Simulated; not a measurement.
# TaN: substituted relatives, part 2 of 4

The structure type of TaN is kept and its elements are changed: Ta → Nb; Ta → V. Wanted are volume, gap and formation energy of each.

DFT r2SCAN, scalar-relativistic, plane waves, PAW. Earlier steps stand in the parts before.

**5. Relaxing cell and atoms (NbN)**

input.yaml

```yaml
crystal:
  lattice:
    - [0.0, 2.207194387, 2.207194387]
    - [2.207194387, 0.0, 2.207194387]
    - [2.207194387, 2.207194387, 0.0]
  atoms:
    - { symbol: Nb, position: [0.5, 0.5, 0.5] }
    - { symbol: "N", position: [0.0, 0.0, 0.0] }
basis:
  ecutwfc: 500
kpoints:
  mp_grid: { grid: [16, 16, 16] }
hamiltonian:
  xc: r2scan
scf:
  occupations: { method: gaussian, width: 0.1 }
output:
  forces: true
  stress: true
  eigenvalues: true
  write_density: true
  write_potential: true
  elf: true
  volumetric_format: npy
relax:
  adjacent_minimum: "off"
  f_tol: 0.01
  max_steps: 60
  cell: { stress_tol: 0.1 }
```

Launch:

```console
$ dft run input.yaml --threads 1 --pin off --max-ram 2560MiB --backend cpu --events-out ev --progress --plain --runs-dir out
```

The log of the run, shortened:

```text
Warning: RAYON_NUM_THREADS=1 ignored (pool sized by the plan → 1); use --threads N
[...]
Pseudopotentials: kind: paw
Pseudopotential: Nb, paw, valence charge 13, recommended cutoff 500 eV (meta_gga), Nb.paw
Pseudopotential: N, paw, valence charge 5, recommended cutoff 500 eV (meta_gga), N.paw
Functional definition: r2SCAN
[...]
Crystal: 2 atoms, lattice volume = 21.506 Å³
[...]
  F+E_penalty+E_count = -4950.65474542 eV   max|allowed force component| = 4.930e-30 eV/Å   (the final SCF, on the basis selected at the relaxed cell)
  cell:  # Å, volume = 21.4634 Å³
    - [-1.3247967285528532e-33, 2.2057505713382417, 2.2057505713382417]
    - [2.2057505713382417, 8.916901057567287e-35, 2.2057505713382417]
    - [2.2057505713382417, 2.2057505713382417, 8.916901057567287e-35]
  atoms:
    - { symbol: Nb, position: [0.5, 0.5, 0.5] }
    - { symbol: N, position: [2.9824144187245737e-37, -4.118572292503509e-37, -4.686651229394704e-37] }
```

Wall time 27 s (1 thread of Arm Neoverse V1, shared host); peak memory 0.42 GiB.

The steps of the relaxation:

| step | energy from step 1 (eV/cell) | largest force component (eV/Å) | pressure (GPa) | volume (Å³) |
| --- | --- | --- | --- | --- |
| 1 | 0.0000 | 0.0000 | -0.63 | 21.51 |
| 2 | -0.0001 | 0.0000 | 0.24 | 21.45 |
| 3 | -0.0001 | 0.0000 | 0.00 | 21.46 |
| 4 | -0.0001 | 0.0000 | 0.00 | 21.46 |

Step 1 is the start. Step 4 repeats the geometry before it on a plane-wave basis chosen anew for that cell, so its energy need not be comparable with the rows above.

Lengths and angles in the start's conventional setting:

|  | before | after | change |
| --- | --- | --- | --- |
| a (Å) | 4.414 | 4.412 | -0.1 % |
| b (Å) | 4.414 | 4.412 | -0.1 % |
| c (Å) | 4.414 | 4.412 | -0.1 % |
| volume (Å³/atom) | 10.75 | 10.73 | -0.2 % |
| shortest distance (Å) | 2.207 | 2.206 | -0.1 % |
| space group (0.01 Å) | Fm-3m | Fm-3m | same |

Forces and stress were held to the start's 48 operations: a distortion of lower symmetry was not tested.

The maps below are laid out on this run's own conventional cell (a, b, c = 4.412, 4.412, 4.412 Å).

Density in a lattice plane of the grid's cell (edges 4.41 and 4.41 Å, at 0.000 of the third edge), which holds Nb and N.

Ten even steps from ' ' (0.22 e/Å³) to '@' (5.05 e/Å³):
```
****++--..    ..--**@@@@@@@@@@**--..    ..--++**
++==--....      ::==##%%@@%%##==::      ....--==
::::....          ::--==++==--::          ....::
..                  ..........                  
                                                
......                  ..                  ....
++==--::          ....::::::....          ::--==
@@%%##==::      ....--==++==--....      ::==##%%
@@@@@@**--..    ..--++******++--..    ..--**@@@@
##@@@@##--..    ..--++******++--..    ..--##@@@@
@@@@@@**--..    ..--++******++--..    ..--**@@@@
@@%%##==::      ....--==++==--....      ::==##%%
++==--::          ....::::::....          ::--==
......                  ..                  ....
                                                
..                  ..........                  
::::....          ::--==++==--::          ....::
++==--....      ::==##%%@@%%##==::      ....--==
****++--..    ..--**@@@@@@@@@@**--..    ..--++**
****++--..    ..--##@@@@##@@@@##--..    ..--++**
```
Columns run along the first of these edges and rows up along the second, over one cell in 24 and 20 even steps from the bottom left corner. Atoms in the plane (fractional): Nb at (0.00, 0.50), Nb at (0.50, 0.00), N at (0.00, 0.00), N at (0.50, 0.50).

ELF in the same plane.

Ten even steps from ' ' (0.00) to '@' (0.79):
```
::++%%@@@@++::--##@@%%++==**%%@@##--::++@@@@%%==
%%@@@@@@%%++::--**%%@@@@%%@@@@@@**--::++%%@@@@@@
@@@@@@%%##==::::--**##%%%%%%%%**--::::==##%%@@@@
******++==--::..::::--======--::::..::--==++****
::::::::::::::::::::::::::::::::::::::::::::::::
====--::::..::--==++**********++==--::..::::--==
%%%%##**--::::==##%%@@@@@@@@@@%%##==::::--**%%%%
%%@@@@%%**--::++%%@@@@@@%%@@@@@@%%++::--**@@@@@@
==++%%@@##--::++@@@@%%++::==%%@@@@++::--##@@%%**
  --##@@##--::++@@@@##::  ::##@@@@++::--##@@##--
==**%%@@##--::++@@@@%%==::++%%@@@@++::--##@@%%++
%%@@@@@@**--::++%%@@@@@@%%@@@@@@%%++::--**%%@@@@
%%%%%%**--::::==##%%@@@@@@@@@@%%##==::::--**##%%
====--::::..::--==++**********++==--::..::::--==
::::::::::::::::::::::::::::::::::::::::::::::::
******++==--::..::::--======--::::..::--==++****
@@@@@@%%##==::::--**%%%%%%%%##**--::::==##%%@@@@
%%@@@@@@%%++::--**@@@@@@%%@@@@%%**--::++%%@@@@@@
::==%%@@@@++::--##@@%%**==++%%@@##--::++@@@@%%++
  ::##@@@@++::--##@@##--  --##@@##--::++@@@@##::
```
Columns run along the first of these edges and rows up along the second, over one cell in 24 and 20 even steps from the bottom left corner. Atoms in the plane (fractional): Nb at (0.00, 0.50), Nb at (0.50, 0.00), N at (0.00, 0.00), N at (0.50, 0.50).

Both are smooth fields of the valence electrons: close to the nuclei they are not physical.

The highest ELF values outside the cores: 0.81 in the shell around N, 0.6 Å from N.

**6. Swap Ta → V**

The start of VN: fractional positions of relaxed TaN, cell scaled by 0.953, a guess from tabulated radii. Atoms that may carry a moment start with parallel spins.

**7. Quick check of gap, pressure and forces (VN)**

input.yaml

```yaml
crystal:
  lattice:
    - [0.0, 2.0949147963, 2.0949147963]
    - [2.0949147963, 0.0, 2.0949147963]
    - [2.0949147963, 2.0949147963, 0.0]
  atoms:
    - { symbol: V, position: [0.5, 0.5, 0.5], spin: 2.0 }
    - { symbol: "N", position: [0.0, 0.0, 0.0] }
basis:
  ecutwfc: 500
kpoints:
  mp_grid: { grid: [8, 8, 8] }
hamiltonian:
  xc: r2scan
scf:
  occupations: { method: gaussian, width: 0.1 }
  lower_state_search: "off"
output:
  forces: true
  stress: true
  eigenvalues: true
  populations: true
magnetization:
  spin_polarized: true
```

Launch:

```console
$ dft run input.yaml --threads 1 --pin off --max-ram 2560MiB --backend cpu --events-out ev --progress --plain --runs-dir out
```

The log of the run:

```text
Warning: RAYON_NUM_THREADS=1 ignored (pool sized by the plan → 1); use --threads N
[... 2 set-up lines as earlier in the session ...]
Pseudopotential: V, paw, valence charge 13, recommended cutoff 500 eV (meta_gga), V.paw
[... 7 set-up lines as earlier in the session ...]
Crystal: 2 atoms, lattice volume = 18.388 Å³
Basis set: ecut = 500 eV, 459 PW (Γ), exchange–correlation on 96×96×96 points (64 copies of the dense FFT grid, shifted against one another)
Bands: 14, of which v1, the nominal top of the filled ones, is band 9 counted from 1 (8 counted from 0)
[... 1 set-up line as earlier in the session ...]
Space group: Fm-3m (ITA 225), of the structure as read, at distance tolerance 2.6e-5 Å
Magnetic group: BNS 225.116 (UNI 1618), of the structure as read, at distance tolerance 2.6e-5 Å
k-points: 29 of 512
Non-local potential: V, projectors of the file, l = 0: 3, l = 1: 2, l = 2: 3, l = 3: 1
[... 2 set-up lines as earlier in the session ...]
PAW frozen core: V, regenerated for the run's functional (the file was generated under x = pbe(κ = 0.804, μ = 0.2195149727645171), c = pbe(β = 0.06672455060314922))
[... 1 set-up line as earlier in the session ...]
PAW one-centre angular grid: V, 590 points (default); XC on 160 Gauss nodes
[... 1 set-up line as earlier in the session ...]
Initial density: superposition of atomic densities (chi_scale 0.1, normalization cell, long waves kept (reshape's long-wave potential 0.00 eV rms))
Starting moments: Σ|m| = 2 μB on 1 of 2 sites
[... 2 set-up lines as earlier in the session ...]
SCF iter   1: F=-3303.588352 eV  HF=-3303.682913 eV  |F-HF|=9.46e-2  |Δ(HF+E_count)|=         —  Δρ=7.23e-2 (↑7.23e-2 ↓5.27e-2)  dr2=8.57e-1  dr2_τ=8.50e-2  dr2_m=4.94e-1  M=1.285 μB ∫|m|=1.417 μB  β_m=0.30  ethr=3.10e-3  ⟨swp⟩=4.6  Hψ=3937  notcnv=0
preconditioner: auto → none  [metal: Δε(μ)=0.031 eV  Ē_g=11.167 eV  σ=0.100 eV  W_gap=0.17  n_scr=8 (ndim 8)  ℏωp=27.4 eV  f_vac=0.000  D(μ)=1.47/eV (n_scr^D=14)  sad-step TF]
SCF iter   2: F=-3304.044766 eV  HF=-3303.915748 eV  |F-HF|=1.29e-1  |Δ(HF+E_count)|=   2.33e-1  Δρ=4.03e-2 (↑4.03e-2 ↓3.85e-2)  dr2=2.11e-1  dr2_τ=1.01e-2  dr2_m=2.01e-1  M=1.330 μB ∫|m|=1.459 μB  β_m=0.30  ethr=3.10e-3  ⟨swp⟩=2.0  Hψ=1749  notcnv=0  defer=27  κ⁻¹=1.0e0(r=1)
SCF iter   3: F=-3304.133758 eV  HF=-3304.028001 eV  |F-HF|=1.06e-1  |Δ(HF+E_count)|=   1.12e-1  Δρ=2.82e-2 (↑2.32e-2 ↓2.82e-2)  dr2=3.88e-2  dr2_τ=5.60e-3  dr2_m=9.12e-2  M=1.348 μB ∫|m|=1.478 μB  β_m=0.30  ethr=1.17e-3  ⟨swp⟩=2.7  Hψ=1474  notcnv=0  defer=27  κ⁻¹=2.1e-2(r=2)
SCF iter   4: F=-3304.143176 eV  HF=-3304.099792 eV  |F-HF|=4.34e-2  |Δ(HF+E_count)|=   7.18e-2  Δρ=2.17e-2 (↑2.17e-2 ↓1.73e-2)  dr2=7.27e-3  dr2_τ=2.45e-3  dr2_m=6.25e-2  M=1.322 μB ∫|m|=1.439 μB  β_m=0.30  ethr=2.15e-4  ⟨swp⟩=2.7  Hψ=1917  notcnv=0  defer=27  κ⁻¹=3.7e-4(r=3)
SCF iter   5: F=-3304.141486 eV  HF=-3304.127110 eV  |F-HF|=1.44e-2  |Δ(HF+E_count)|=   2.73e-2  Δρ=1.49e-2 (↑1.13e-2 ↓1.49e-2)  dr2=1.33e-2  dr2_τ=1.26e-3  dr2_m=2.69e-2  M=1.337 μB ∫|m|=1.451 μB  β_m=1.00  ethr=4.04e-5  ⟨swp⟩=2.3  Hψ=1828  notcnv=0  defer=27  κ⁻¹=8.8e-5(r=4)
SCF iter   6: F=-3304.155322 eV  HF=-3304.153346 eV  |F-HF|=1.98e-3  |Δ(HF+E_count)|=   2.62e-2  Δρ=2.94e-3 (↑2.94e-3 ↓1.42e-3)  dr2=2.65e-4  dr2_τ=1.75e-4  dr2_m=7.46e-4  M=1.336 μB ∫|m|=1.436 μB  β_m=0.30  ethr=4.04e-5  ⟨swp⟩=2.0  Hψ=1860  notcnv=0  defer=27  κ⁻¹=7.4e-6(r=5)
SCF iter   7: F=-3304.156182 eV  HF=-3304.154320 eV  |F-HF|=1.86e-3  |Δ(HF+E_count)|=   9.74e-4  Δρ=2.77e-3 (↑2.77e-3 ↓1.57e-3)  dr2=1.93e-4  dr2_τ=2.62e-5  dr2_m=6.18e-4  M=1.336 μB ∫|m|=1.429 μB  β_m=1.20  ethr=1.47e-6  ⟨swp⟩=2.3  Hψ=1618  notcnv=0  defer=27
Mixer restart at iter 7: flushing history
spin-set hold released at iteration 7 (site moments contracting): the magnetisation degrees of freedom join the quasi-Newton model from the next iteration; the mixer history was flushed
SCF iter   8: F=-3304.157014 eV  HF=-3304.155480 eV  |F-HF|=1.53e-3  |Δ(HF+E_count)|=   1.16e-3  Δρ=1.41e-3 (↑1.41e-3 ↓7.74e-4)  dr2=1.37e-4  dr2_τ=1.19e-5  dr2_m=4.60e-5  M=1.342 μB ∫|m|=1.422 μB  β_m=1.20  ethr=1.07e-6  ⟨swp⟩=2.0  Hψ=1553  notcnv=0  defer=27  κ⁻¹=1.0e0(r=1)
SCF iter   9: F=-3304.157427 eV  HF=-3304.156319 eV  |F-HF|=1.11e-3  |Δ(HF+E_count)|=   8.38e-4  Δρ=1.00e-3 (↑1.00e-3 ↓7.27e-4)  dr2=7.99e-5  dr2_τ=4.93e-6  dr2_m=2.56e-5  M=1.343 μB ∫|m|=1.414 μB  β_m=1.20  ethr=7.62e-7  ⟨swp⟩=2.0  Hψ=1498  notcnv=0  defer=27  κ⁻¹=8.1e-2(r=2)
SCF iter  10: F=-3304.157795 eV  HF=-3304.157354 eV  |F-HF|=4.41e-4  |Δ(HF+E_count)|=   1.04e-3  Δρ=6.06e-4 (↑6.06e-4 ↓5.33e-4)  dr2=2.95e-5  dr2_τ=1.68e-6  dr2_m=1.91e-5  M=1.340 μB ∫|m|=1.401 μB  β_m=1.20  ethr=4.44e-7  ⟨swp⟩=2.0  Hψ=1333  notcnv=0  defer=27  κ⁻¹=1.3e-2(r=3)
SCF iter  11: F=-3304.157924 eV  HF=-3304.157838 eV  |F-HF|=8.59e-5  |Δ(HF+E_count)|=   4.84e-4  Δρ=1.95e-4 (↑1.72e-4 ↓1.95e-4)  dr2=4.77e-6  dr2_τ=2.80e-7  dr2_m=1.36e-6  M=1.335 μB ∫|m|=1.388 μB  β_m=1.20  ethr=1.64e-7  ⟨swp⟩=2.0  Hψ=1341  notcnv=0  defer=27  κ⁻¹=7.9e-3(r=4)
SCF iter  12: F=-3304.157936 eV  HF=-3304.157900 eV  |F-HF|=3.65e-5  |Δ(HF+E_count)|=   6.17e-5  Δρ=1.09e-4 (↑1.09e-4 ↓7.76e-5)  dr2=1.95e-6  dr2_τ=6.32e-8  dr2_m=6.45e-7  M=1.333 μB ∫|m|=1.384 μB  β_m=1.20  ethr=2.65e-8  ⟨swp⟩=2.0  Hψ=1321  notcnv=0  defer=27  κ⁻¹=2.2e-3(r=5)
SCF iter  13: F=-3304.157941 eV  HF=-3304.157926 eV  |F-HF|=1.42e-5  |Δ(HF+E_count)|=   2.70e-5  Δρ=4.46e-5 (↑4.46e-5 ↓2.97e-5)  dr2=2.59e-7  dr2_τ=1.00e-8  dr2_m=1.67e-7  M=1.331 μB ∫|m|=1.381 μB  β_m=1.20  ethr=1.08e-8  ⟨swp⟩=2.0  Hψ=1304  notcnv=0  defer=27  κ⁻¹=3.5e-4(r=6)
SCF iter  14: F=-3304.157943 eV  HF=-3304.157939 eV  |F-HF|=3.69e-6  |Δ(HF+E_count)|=   1.24e-5  Δρ=4.38e-5 (↑4.38e-5 ↓2.84e-5)  dr2=6.43e-8  dr2_τ=9.97e-9  dr2_m=2.08e-7  M=1.330 μB ∫|m|=1.380 μB  β_m=1.20  ethr=5.56e-10  ⟨swp⟩=6.6  Hψ=3531  notcnv=0  κ⁻¹=2.2e-5(r=7)
SCF iter  15: F=-3304.157944 eV  HF=-3304.157942 eV  |F-HF|=1.40e-6  |Δ(HF+E_count)|=   3.26e-6  Δρ=3.32e-5 (↑3.32e-5 ↓2.12e-5)  dr2=3.47e-8  dr2_τ=4.79e-9  dr2_m=1.14e-7  M=1.329 μB ∫|m|=1.379 μB  β_m=1.20  ethr=3.57e-10  ⟨swp⟩=5.0  Hψ=3241  notcnv=0  κ⁻¹=5.2e-6(r=8)
SCF iter  16: F=-3304.157944 eV  HF=-3304.157944 eV  |F-HF|=1.76e-7  |Δ(HF+E_count)|=   2.13e-6  Δρ=2.06e-5 (↑2.06e-5 ↓1.33e-5)  dr2=1.54e-8  dr2_τ=1.93e-9  dr2_m=4.23e-8  M=1.328 μB ∫|m|=1.378 μB  β_m=1.20  ethr=1.93e-10  ⟨swp⟩=5.0  Hψ=3350  notcnv=0  κ⁻¹=1.4e-5(r=8)
SCF iter  17: F=-3304.157945 eV  HF=-3304.157945 eV  |F-HF|=1.89e-7  |Δ(HF+E_count)|=   4.81e-7  Δρ=5.31e-6 (↑5.31e-6 ↓3.83e-6)  dr2=1.77e-9  dr2_τ=1.58e-10  dr2_m=2.96e-9  M=1.326 μB ∫|m|=1.375 μB  ethr=8.57e-11  ⟨swp⟩=5.2  Hψ=3450  notcnv=0
SCF 1 converged in 17 iterations: F = -3304.157945 eV  dr2 = 1.77e-9
this state was not tested for a lower state beside it, because the mixer in use, unlike msr1, does not test its closes by its own steps (another_mixer; see scf.mixing.algorithm and scf.lower_state_search)
SCF converged after 17 iterations
Magnetization: 1.3258 μB (9.6629 up, 8.3371 down)
Absolute magnetization: 1.3748 μB (∫|ρ↑−ρ↓|, with the PAW one-centre terms)
Spin contamination: 0.0150 ħ² per cell (⟨S²⟩ above its minimum at these occupations)
Per-site moments (μB) at R_I (Å): [(1.097118241598589, 0.86415235347375), (-0.02068531036354004, 0.86415235347375)]
Free energy (F): -3304.157945 eV
Harris-Foulkes:  -3304.157945 eV  (|F-HF|=1.89e-7)
Internal energy: -3304.148156 eV  (E = F + TS)
E sigma→0 (E₀):  -3304.153051 eV
Entropy (-TS):   -0.009788 eV (-4.894 meV/atom)
Fermi energy:    17.320151 eV
--- Per-component energies (eV) ---
  E_band       = -135.206699
  E_kinetic    = 467.969942
  E_local      = -998.197363  (includes V_loc(G=0)·N_el)
  E_nonlocal   = -0.548342
  E_hartree    = 436.011651
  E_xc         = -186.887496
  E_vxc        = -269.198818  (∫ρ·V_xc dr)
  E_paw        = -1250.305340  (= ΣΔE_a)
  E_vpaw       = -224.171355  (= ΣTr[D̂ρ^β])
  E_aug_tail   = 0.000198  (compensation charges beyond the density's cutoff)
  E_vtau       = 16.916920  (kinetic-family band-sum trace: ∫τ·v_τ [+ j·A + Jᵃ·Aᵃ] dr)
  E_ewald      = -1771.896060
  E_core_change = -0.295345  (= ΣΔE_core)
  E_smearing   = -0.009788  (= −TS)
  E_closure    = -0.000000  (closes the sum)
  Σ components = -3304.157945   (vs F -3304.157945, Δ=0.00e0)
--- Forces (eV/Å), atoms counted from 1 ---
  atom   1  V      0.00000000    -0.00000000    -0.00000000
  atom   2  N     -0.00000000     0.00000000    -0.00000000
  max |Σ_I F_I| component: 9.08e-29 eV/Å
--- Stress (GPa, compression-positive) ---
       -9.708108       0.000000       0.000000
        0.000000      -9.708108      -0.000000
       -0.000000      -0.000000      -9.708108
  P = ⅓ Tr σ = -9.7081 GPa (-97.081 kbar)
--- Band table (eV; the first three rows and the last of 58) ---
  k-point 0 ↑: bands = ["-51.1868", "-23.7291", "-23.7291", "-23.7291", "-1.1849", "15.1783", "15.1783", "15.1783", "15.2645", "15.2645", "15.2645", "16.9197", "16.9197", "23.2387"]
  k-point 1 ↑: bands = ["-51.1785", "-23.7901", "-23.7349", "-23.7349", "-0.8906", "13.3988", "13.8873", "13.8873", "15.6622", "15.6622", "16.2169", "18.2530", "18.2530", "24.0492"]
  k-point 2 ↑: bands = ["-51.1582", "-23.9351", "-23.7487", "-23.7487", "-0.1065", "11.1648", "12.5168", "12.5168", "16.2656", "16.2656", "16.9009", "20.1567", "20.1567", "25.2089"]
  k-point 28 ↓: bands = ["-49.4348", "-22.2949", "-22.2949", "-22.1942", "0.9622", "11.4002", "11.4002", "11.6346", "18.5976", "18.5976", "19.9329", "20.2328", "20.9614", "30.3700"]
--- Löwdin populations: 2 sites ---
  site symbol       q [e]    m [muB]
     0      V     12.0209     1.3740
     1      N      5.9033    -0.0481
  spilling = 0.004208 (of n_electrons = 18.000000)
```

It took 8 s on 1 thread of Arm Neoverse V1, shared host; peak memory 0.33 GiB.

Per atom:

```tsv
atom	moment in the atom's sphere (μB)	Löwdin electrons
V1	1.10	12.02
N2	-0.02	5.90
```

From the probe: pressure -9.7 GPa, largest force 0.00 eV/Å, gap on this mesh none (metal). Stress or forces are large, so a loose relaxation on a coarse mesh comes first.

[end of part 2 of 4]
